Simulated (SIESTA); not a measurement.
**TiRh under changes of volume**

One of the cells (15.418 Å³/atom); the others are scaled copies at fixed shape and fractional positions:

```
Rh Ti
1.0
     3.13583    0.00000    0.00000
     0.00000    3.13583    0.00000
     0.00000    0.00000    3.13583
Rh Ti
1 1
Direct
  0.00000 0.00000 0.00000
  0.50000 0.50000 0.50000
```

The cell comes from a database or a generator and needn't be the stable form of this composition.

| Quantity | Value |
| --- | --- |
| Program | SIESTA 5.4.2 |
| Functional | PBEsol |
| Potentials or basis | PseudoDojo 0.4 standard (PBEsol files) |
| Basis | DZP (energy shift 0.003 Ry; two zetas on semicore shells) |
| Grid cutoff | 800 Ry |
| Energy shift | 0.003 Ry |
| k mesh | 9 × 9 × 9 |
| Occupations | fermi-dirac, width 0.05 eV |
| Spin | no spin polarisation |

```csv
volume (Å³/atom),energy over the lowest point (meV/atom),pressure (GPa)
14.209,5.74,5.5
14.511,0.00,0.7
14.813,2.83,-3.5
15.418,30.27,-10.7
15.720,53.43,-13.6
16.023,?,?
```

Question: What does the run at 16.023 Å³/atom give?

Answer: Energy over the lowest point 81.76 meV/atom; pressure -16.3 GPa.

Worked out: A Birch-Murnaghan fit of order 3 (a polynomial in V^(-2/3)) to the other rows has its minimum at 14.56 Å³/atom with B0 = V·E''(V) = 213 GPa and B' = 4.5. It gives 82.04 meV/atom at 16.023 Å³/atom, against the run's 81.76, and -dE/dV = -16.5 GPa, against -16.3.

Energies are extrapolated to zero smearing.

Caveats: the basis of atomic orbitals isn't converged, which shifts pressures, moduli and gaps.

Cost: 6 timed runs behind this (PBEsol single point; inputs of 2 atoms) took 70 to 85 s of wall time each (median 81 s), on one thread of Arm Neoverse V2. Launch command of the longest: `siesta < TiRh.fdf > TiRh.out 2>&1`. The hosts were shared with other jobs.
